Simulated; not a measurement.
Runs of the program on TiS. It takes space group P-6m2 (No. 187, hexagonal). The conventional cell has a = 3.267 Å, b = 3.267 Å, c = 3.217 Å, α = 90.00°, β = 90.00°, γ = 120.00°. Around Ti (site symmetry -6m2) lie 6 S at 2.48 Å. S (site symmetry -6m2) is surrounded by 6 Ti at 2.48 Å. The cell comes from a database or a generator and needn't be the stable form of this composition.

```tsv
task	level	potentials or basis	spin	U	cell	k mesh	cutoff (eV)	smearing	start of the occupations	double counting	hubbard projectors	optics k mesh	broadening	basis error allowed	mesh quality	gap on the mesh (eV)	pressure (GPa)	moment (μB)
optical spectrum	PBEsol+U	all-electron LAPW, scalar-relativistic	off	Ti d U = 6.2 eV	as given	-	264	tetrahedron	auto	fll	atomic	13 × 13 × 12	0.2 eV	0.0005 eV/atom	not flagged	none	-	-
band structure	r2SCAN+D3(BJ)+U	all-electron LAPW, scalar-relativistic	off	Ti d U = 2 eV	as given	9 × 9 × 8	225	fermi-dirac 0.1 eV	auto	fll	ortho-atomic	-	-	0.002 eV/atom	not flagged	-	(a)	-
single point	PBE	all-electron LAPW, scalar-relativistic	off	-	as given	4 × 4 × 3	225	fermi-dirac 0.04 eV	-	-	-	-	-	0.002 eV/atom	coarse	none	(c)	-
band structure	PBE-PBEsol	all-electron LAPW, scalar-relativistic	non-collinear, ferromagnetic start	-	as given	7 × 7 × 6	264	gaussian 0.05 eV	-	-	-	-	-	0.0005 eV/atom	coarse	-	1.7	0.00
band structure	PBEsol+D3(BJ)+U	all-electron LAPW, inner shells corrected to Dirac's equation	collinear, ferromagnetic start	Ti d U = 2 eV	as given	9 × 9 × 8	244	fermi-dirac 0.15 eV	auto	fll	ortho-atomic	-	-	0.001 eV/atom	not flagged	-	-8.2	0.00
single point	PBE	all-electron LAPW, scalar-relativistic	off	-	as given	5 × 5 × 5	225	fermi-dirac 0.04 eV	-	-	-	-	-	0.002 eV/atom	coarse	none	0.4	-
single point	PBE	all-electron LAPW, scalar-relativistic	off	-	as given	9 × 9 × 8	244	fermi-dirac 0.05 eV	-	-	-	-	-	0.001 eV/atom	not flagged	none	0.2	-
single point	PBE+U	all-electron LAPW, scalar-relativistic	off	Ti d U = 3 eV	as given	9 × 9 × 8	244	fermi-dirac 0.05 eV	auto	fll	ortho-atomic	-	-	0.001 eV/atom	not flagged	none	4.3	-
single point	PBE	all-electron LAPW, scalar-relativistic	off	-	atoms moved at random, drawn with an rms of 0.05 Å	9 × 9 × 8	250	fermi-dirac 0.05 eV	-	-	-	-	-	0.001 eV/atom	not flagged	none	0.3	-
density of states	RPBE+D3(BJ)+ATM+U	all-electron LAPW, non-relativistic	off	Ti d U = 5 eV	as given	-	225	methfessel-paxton 0.025 eV	auto	amf	ortho-atomic	-	-	0.002 eV/atom	not flagged	none	(b)	-
```

Fill in the values left out.

(a) -0.4; (b) -25.2; (c) 0.9.

Caveats: some runs use coarse meshes; U is the effective U less J, on atomic orbitals that reach past the spheres (some runs); U without spin polarisation on a metal has little footing (some runs); pairwise dispersion overbinds metals, which lowers pressure and volume (some runs); the starting moments weren't kept (some runs); local fields are left out (some runs); independent-particle spectra lack excitons (some runs); the intraband (Drude) part of a metal's response may be missing (some runs).

A gap of «none» marks a metal or a gap under the smearing width.

Cost: 10 timed runs behind this (inputs of 2 atoms) needed 5.3 s to 1.9 min of wall time each (median 20 s), on one thread of various Intel Xeon processors. For example: PBE single point (4 runs), 5.3 to 37 s each; r2SCAN+D3(BJ)+U band structure, 17 s; PBE+U single point, 24 s; PBE-PBEsol band structure, 58 s; PBEsol+D3(BJ)+U band structure, 95 s. Launch command: `dft run input.yaml --threads 1 --pin off --max-ram 2560MiB --backend cpu --events-out ev --progress --plain --runs-dir out`. The times give a sense of scale, and aren't a controlled comparison. The hosts were shared, and the program was a development build.
